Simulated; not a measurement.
**How far is PAW off for CuI?**

```
Cu I
1.0
     4.31000    0.00000    0.00000
    -2.15500    3.73257    0.00000
     0.00000    0.00000    7.09000
Cu I
2 2
Direct
  0.33333 0.66667 0.00000
  0.66667 0.33333 0.50000
  0.33333 0.66667 0.38500
  0.66667 0.33333 0.88500
```

Atom numbers follow the list: Cu1, Cu2, I3, I4.

The conventional cell has a = 4.310 Å, b = 4.310 Å, c = 7.090 Å, α = 90.00°, β = 90.00°, γ = 120.00°. Cu (atom 1) has 4 I at 2.62 to 2.73 Å as nearest neighbours. Around I (atom 3) lie 4 Cu at 2.62 to 2.73 Å.

The geometry is COD entry 9008867, unchecked; take it as a test cell.

No spin–orbit coupling, which matters for the heavy atoms here.

Levels of theory: DFT, PBEsol, PAW with the program's default frozen-core files, scalar-relativistic; DFT, PBEsol, all-electron PAW with datasets made for the crystal, scalar-relativistic; DFT, PBEsol, all-electron LAPW, scalar-relativistic.

For PAW: a Γ-centred 11×11×6 k mesh, Fermi–Dirac smearing of 0.03 eV, cutoff 420 eV, no spin polarisation; the PAW files were made with PBE, and the program remakes their frozen cores for this functional. The crystal-made all-electron datasets (AE datasets) take a cutoff of 220 eV at this cell. LAPW targets a basis error of 1 meV/atom. The runs share mesh, smearing and spin set-up. Plane-wave (PAW) pressures include the program's estimate of the Pulay term.

Stress and pressure are positive in compression.

Levels count from the top of the valence band.

| quantity | PAW | AE datasets | LAPW |
| --- | --- | --- | --- |
| pressure (GPa) | -3.21 | -3.20 | -3.20 |
| stress xx (GPa) | -2.99 | -2.98 | -2.98 |
| stress zz (GPa) | -3.66 | -3.64 | -3.64 |
| force on Cu1, z (eV/Å) | 0.126 | 0.126 | 0.125 |
| force on I3, z (eV/Å) | -0.126 | -0.126 | -0.125 |
| band gap (eV) | 0.993 | 0.994 | 0.994 |
| highest filled level at L (eV) | -1.110 | -1.110 | -1.110 |
| lowest empty level at L (eV) | 2.465 | 2.466 | 2.466 |
| highest filled level at M (eV) | -0.767 | -0.766 | -0.766 |
| lowest empty level at M (eV) | 2.572 | 2.572 | 2.572 |

PAW's pressure differs from the LAPW value by about 0.01 GPa or less.

Run times: 3 timed runs behind this (inputs of 4 atoms) needed 94 s to 5.4 min of wall time each, on one thread of Arm Neoverse V2. Launch command: `dft run input.yaml --threads 1 --pin off --max-ram 6144MiB --backend cpu --events-out ev --progress --plain --runs-dir out`. The hosts were shared, so the times are rough. The program was a development build.
